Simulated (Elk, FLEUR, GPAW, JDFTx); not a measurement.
## Equation of state of HfC under PBEsol

```cif
data_structure
_symmetry_space_group_name_H-M 'Fm-3m'
_symmetry_Int_Tables_number 225
_cell_length_a 4.6500
_cell_length_b 4.6500
_cell_length_c 4.6500
_cell_angle_alpha 90.000
_cell_angle_beta 90.000
_cell_angle_gamma 90.000
_cell_volume 100.54
loop_
_atom_site_label
_atom_site_type_symbol
_atom_site_symmetry_multiplicity
_atom_site_Wyckoff_symbol
_atom_site_fract_x
_atom_site_fract_y
_atom_site_fract_z
_atom_site_occupancy
Hf1 Hf 4 b 0.50000 0.00000 0.00000 1
C1 C 4 a 0.00000 0.00000 0.00000 1
```

The cell was scaled at fixed shape and fractions and run with FLEUR, all-electron, FLAPW; PBEsol, k mesh 10 × 10 × 10 on the cell of 2 atoms, fermi-dirac occupations of 0.05 eV, no spin polarisation, no spin-orbit coupling. Energies are those that the program minimises, any entropy of the smearing included. For a metal such a mesh isn't converged to the digits shown.

```csv
V (Å³/atom),energy over the lowest row (meV/atom)
11.8140,10.98
12.0654,1.22
12.3167,0.00
12.5681,6.51
12.8194,19.95
13.0708,?
13.3222,65.24
```

Fit the third-order Birch-Murnaghan form, give V0, B0 and B′, and predict the energy left open.

With y = (V0/V)^(2/3), E = E0 + (9 V0 B0/16) [(y - 1)³ B′ + (y - 1)² (6 - 4y)]. Least squares through the rows shown give V0 = 12.2281 Å³/atom, E0 = -0.49 meV, B0 = 247.6 GPa (1 eV/Å³ = 160.218 GPa) and B′ = 3.90, with a largest miss of 0.02 meV. At V = 13.0708 the form with these constants gives 39.75 meV; the run gave 39.75 meV an atom. Other set-ups at this level, from all their volumes (Å³/atom, GPa): Elk, all-electron APW+lo, large basis: V0 12.227, B0 248; GPAW, PAW data sets generated for this functional: V0 12.306, B0 253.4; JDFTx, PseudoDojo-SR-PBEsol-0.4.1-standard: V0 12.247, B0 251.2; JDFTx, PseudoDojo-SR-PBEsol-0.4.1-standard with smoothed tails: V0 12.248, B0 251.2. Measured volume: 12.5 Å³/atom (a printed reference work), so the fit lies -2.2 % from it. The runs are for a static lattice.

Wall-clock times with 2 atoms in the input, where recorded: PBEsol equation of state in GPAW, 2.5 min on one thread of Arm Neoverse V2. The times give a sense of scale. The hosts were shared with other jobs, which can slow a run.
